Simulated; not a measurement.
A crystal relaxed with r2SCAN+rVV10 in a plane-wave code has space group P4/nmm:1 (No. 129) and a = 3.833 Å, c = 8.206 Å.

```tsv
atom	site	x	y	z
Xx	2c	0.0000	0.5000	0.1372
Br	2c	0.0000	0.5000	0.6646
O	2a	0.0000	0.0000	0.0000
```

The r2SCAN gap is direct at Γ: 4.96 eV. With HSE06 the gap is 5.63 eV and direct, at Γ. Meshes: r2SCAN 6×6×4, HSE06 4×4×2. r2SCAN's ε∞ is 4.1 along x and y, 3.6 along z.

Q: Which element is Xx?
A. Lu
B. Sc
C. La
D. Y

A: D. Xx is Y: YOBr (P4/nmm) from a database of computed structures. Y has 4 O at 2.22 Å and 4 Br at 3.16 Å; Br has 4 Y at 3.16 Å; O has 4 Y at 2.22 Å.

Spin-unpolarised throughout; all numbers are computed.

The runs are scalar-relativistic, without spin-orbit coupling.

The meshes of the hybrids are coarse, so their gaps aren't converged to the digits shown.

Timing: 8 timed runs behind this (inputs of 6 atoms) took 2.5 to 87 s of wall time each (median 21 s), on 4 threads of Arm Neoverse V1. The hosts were shared, and the program was a development build.
